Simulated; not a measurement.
# ScF3 under changes of volume

One of the cells (16.150 Å³/atom); the others are scaled copies at fixed shape and fractional positions:

```
Sc F
1.0
     4.01245    0.00000    0.00000
     0.00000    4.01245    0.00000
     0.00000    0.00000    4.01245
Sc F
1 3
Direct
  0.00000 0.00000 0.00000
  0.00000 0.00000 0.50000
  0.00000 0.50000 0.00000
  0.50000 0.00000 0.00000
```

```yaml
Program: an electronic-structure code
Functional: r2SCAN
Potentials_or_basis: all-electron LAPW, scalar-relativistic
Cutoff: 355 eV (chosen from the basis error)
Basis_error_allowed: 0.002 eV/atom
k_mesh: 7 × 7 × 7
Occupations: fermi-dirac, width 0.05 eV
Spin: no spin polarisation
```

| volume (Å³/atom) | energy over the lowest point (meV/atom) | pressure (GPa) | gap on the mesh (eV) |
| --- | --- | --- | --- |
| 15.181 | 29.29 | 8.6 | 7.43 |
| 15.504 | 14.66 | 5.9 | 7.32 |
| 15.827 | 5.25 | 3.5 | 7.20 |
| 16.150 | ? | ? | ? |
| 16.473 | 0.00 | -0.7 | 6.98 |
| 16.796 | 3.24 | -2.5 | 6.87 |
| 17.119 | 9.90 | -4.1 | 6.76 |

What does the run at 16.150 Å³/atom give?

Energy over the lowest point 0.53 meV/atom; pressure 1.3 GPa; gap on the mesh 7.09 eV.

Worked out: A Birch-Murnaghan fit of order 3 (a polynomial in V^(-2/3)) to the other rows has its minimum at 16.35 Å³/atom with B0 = V·E''(V) = 99 GPa and B' = 4.4. It gives 0.52 meV/atom at 16.150 Å³/atom, against the run's 0.53, and -dE/dV = 1.3 GPa, against 1.3. A straight line through the other rows of the gap, of slope -5.58 eV per unit of ln V, gives 7.09 eV, against the run's 7.09.

Energies are extrapolated to zero smearing.

Caveats: an odd mesh through Γ misses points on the zone boundary, where band edges often lie.

Timing: 7 timed runs behind this (r2SCAN single point; inputs of 4 atoms) took 10 to 12 s of wall time each (median 11 s), on 2 threads of Arm Neoverse V1. Launch command: `dft run input.yaml --threads 2 --pin off --max-ram 6144MiB --backend cpu --events-out ev --progress --plain --runs-dir out`. The hosts were shared, so the times are rough. The program was a development build.
